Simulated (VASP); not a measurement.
The system is LiPd.

```xyz
2
Lattice="2.7670 0.0000 0.0000 -1.3835 2.3963 0.0000 0.0000 0.0000 4.1490" Properties=species:S:1:pos:R:3 pbc="T T T"
Li    1.3835    0.7988    0.0000
Pd    0.0000    0.0000    2.0745
```

```yaml
Program: VASP 6.6.1
Task: relaxation of cell and atoms
Functional: PBEsol
Potentials_or_basis: VASP PAW PBE potentials, release 64 (Li_sv, Pd)
Cutoff: 600 eV
k_mesh: 18 × 18 × 10
Occupations: gaussian, width 0.1 eV
Spin: no spin polarisation
```

At the start: pressure -2.0 GPa; volume 13.76 Å³/atom.

How do energy, volume and symmetry change on relaxing?

Over 6 steps the energy falls by 2.2 meV/atom and the volume is 13.48 Å³/atom (-2.0 %); space group P-6m2 (No. 187, to 0.05 Å).

The path:
```csv
step,energy change (eV),largest force (eV/Å),pressure (GPa),volume (Å³)
1,0.0000,0.0000,-2.01,27.51
2,-0.0042,0.0000,0.40,26.83
3,-0.0043,0.0000,0.06,26.92
4,-0.0043,0.0000,0.02,26.93
5,-0.0043,0.0000,-0.02,26.95
6,-0.0043,0.0000,-0.04,26.96
```

Final structure:
```
Li Pd
1.0
     2.74117    0.00000    0.00000
    -1.37058    2.37392    0.00000
     0.00000    0.00000    4.14319
Li Pd
1 1
Direct
  0.66667 0.33333 0.00000
  0.00000 0.00000 0.50000
```

Caveat: the cutoff is under 1.25 times the usual one of these potentials, so pressure, stress and relaxed cells hold a basis-set (Pulay) error; the PAW data sets were made with another functional, which shifts forces and pressure a little.

Cost: the PBEsol cell relaxation behind this (2 atoms in its input) took 73 s of wall time on one MPI rank of Intel Xeon Platinum 8559C (Emerald Rapids). Command: `mpirun -np 1 vasp_std > vasp.out`. The host was shared with other jobs, which can slow a run.
